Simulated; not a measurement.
**FeRh on a mismatched substrate**

The calculation used DFT PBE, scalar-relativistic, plane waves, PAW. (420 eV cutoff, 14×14×14 k-mesh, Gaussian smearing of 0.10 eV, collinear spin)

The relaxed crystal:

```
CELL_PARAMETERS angstrom
3.00831 0.00000 0.00000
0.00000 3.00831 0.00000
0.00000 0.00000 3.00831
ATOMIC_POSITIONS crystal
Fe 0.00000 0.00000 0.00000
Rh 0.50000 0.50000 0.50000
```

The a-b plane is strained alike in both directions, as on a substrate, while c and the atoms relax within the symmetry that the strain leaves. Stress is positive in compression; energies are free energies at the smearing used, per atom. In a metal the modulus and the response of c depend on the k mesh and the smearing, and in simple metals such as Al they can be off by tens of per cent.

```
strain (%) c (Å)  σ in plane (GPa)  ΔE (meV/atom)
      -3.0  3.1517              4.73          14.13
      -1.5  3.0705              3.01           3.99
      +0.0  3.0083             -0.02           0.00
      +1.5  2.9524             -3.16           4.05
      +3.0  2.8998             -6.10          15.80
```

Q: Get the biaxial modulus twice, from the stresses and from the energies of the innermost pair.

A: From stress: M = −Δσ/Δε = (3.01 − (-3.16)) / 0.030 = 206 GPa. Two in-plane directions each store σε/2, so the energy density is Mε²: M = (mean ΔE)/(V ε²) = 4.02 meV / (13.612 Å³ × 0.015²) × 0.16022 GPa Å³/meV = 210 GPa. The two differ by 2 %: energies of a few meV carry noise.

Q: How well does Mε², with M from the stresses, predict the outermost points?

A: 15.7 meV predicted against 14.1 computed at -3.0 %; 15.7 meV predicted against 15.8 computed at +3.0 %. The departures hold terms beyond second order and the noise of the energies.

Q: How does c respond, and up to what thickness can a film with 1 % or 2 % misfit stay coherent on a thick substrate?

A: c answers with ε_c = −1.31 ε. In an isotropic solid that ratio is 2ν/(1 − ν), so ν = r/(2 + r) = 0.40. A film of thickness h stores Mε²h per area, 20.6 mJ/m² per nm at 1 %. The Matthews–Blakeslee balance for pure edge misfit dislocations, h = b/(8πf(1 + ν)) × (ln(h/b) + 1), with b taken as the in-plane vector a = 3.01 Å, solved by iteration, gives 2.8 nm at f = 1 % and 0.9 nm at 2 %. This is an isotropic estimate in which the moduli cancel; the real Burgers vector, glide system, anisotropy and slow kinetics can shift it by a factor of a few, mostly upward.

Wall time of the runs with 2 atoms in the input, where recorded: PBE single point, 15 s; PBE cell relaxation (4 runs), 2.9 to 3.9 min each. They ran on one thread (processor not recorded). The times give a sense of scale, and aren't a controlled comparison. The program was a development build.
